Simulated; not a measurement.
YSb in 4 structures

4 cells of YSb were relaxed with r2SCAN. Computed values for non-magnetic cells; some structures come from databases, others from prototypes and may be hypothetical.

- CsCl type: space group Pm-3m (No. 221), cubic; conventional cell a = 3.802 Å, 27.49 Å³ an atom. Y is surrounded by 8 Sb at 3.29 Å; Sb is surrounded by 8 Y at 3.29 Å.
- h-MgO type: space group P6_3/mmc (No. 194), hexagonal; conventional cell a = 5.274 Å, c = 6.135 Å, 36.95 Å³ an atom. Around Y lie 5 Sb at 3.05–3.07 Å; around Sb lie 5 Y at 3.05–3.07 Å.
- NiAs type: it is hexagonal, P6_3/mmc (No. 194); a = 4.366 Å, c = 7.473 Å in the conventional setting, 30.85 Å³ an atom. Around Y lie 6 Sb at 3.14 Å; around Sb lie 6 Y at 3.14 Å.
- rocksalt: it is cubic, Fm-3m (No. 225); a = 6.210 Å in the conventional setting, 29.93 Å³ an atom. Around Y lie 6 Sb at 3.10 Å; around Sb lie 6 Y at 3.10 Å.

Energies are counted from the lowest cell, each relaxed with the functional named (k spacing about 0.3 1/Å); gaps are on the r2SCAN cells (d direct, i indirect).
```csv
structure,space group,volume (Å³/atom),"E, r2SCAN (meV/atom)","E, PBE (meV/atom)","gap, PBE (eV)","gap, r2SCAN (eV)"
CsCl type,Pm-3m,27.49,465,354,none (overlap 0.67),none (overlap 0.39)
h-MgO type,P6_3/mmc,36.95,248,238,none (overlap 0.68),none (overlap 0.44)
NiAs type,P6_3/mmc,30.85,77,72,none (overlap 1.01),none (overlap 0.74)
rocksalt,Fm-3m,29.93,0,0,none (overlap 1.12),none (overlap 0.84)
```

Among these cells the lowest with r2SCAN is rocksalt, 77 meV an atom below the next, NiAs type. Other structures, not computed here, could lie lower. PBE agrees on the lowest cell. The start from another database entry ended in the same structure as one of these cells.

No spin-orbit coupling is included; it can move band edges with weight on the heavy atoms by tenths of an eV.

Overlapping bands make a metal at that level, for which these meshes are coarse; small forces, stresses and energy differences are uncertain.

Wall-clock times with 2 to 4 atoms in the input: PBE band structure (5 runs), 0.87 to 23 s each; r2SCAN single point (4 runs), 2.1 to 38 s each; r2SCAN relaxation (5 runs), 2.1 to 65 s each; PBE relaxation (5 runs), 1.7 to 54 s each. They ran on 2 threads of Intel Xeon 6975P-C (Granite Rapids), where recorded. Launch command of the longest: `dft run input.yaml --threads 2 --pin off --max-ram 2211MiB --backend cpu --events-out ev --progress --plain --runs-dir out`. Each time covers all that its run computed. Some hosts were shared, and the program was a development build.
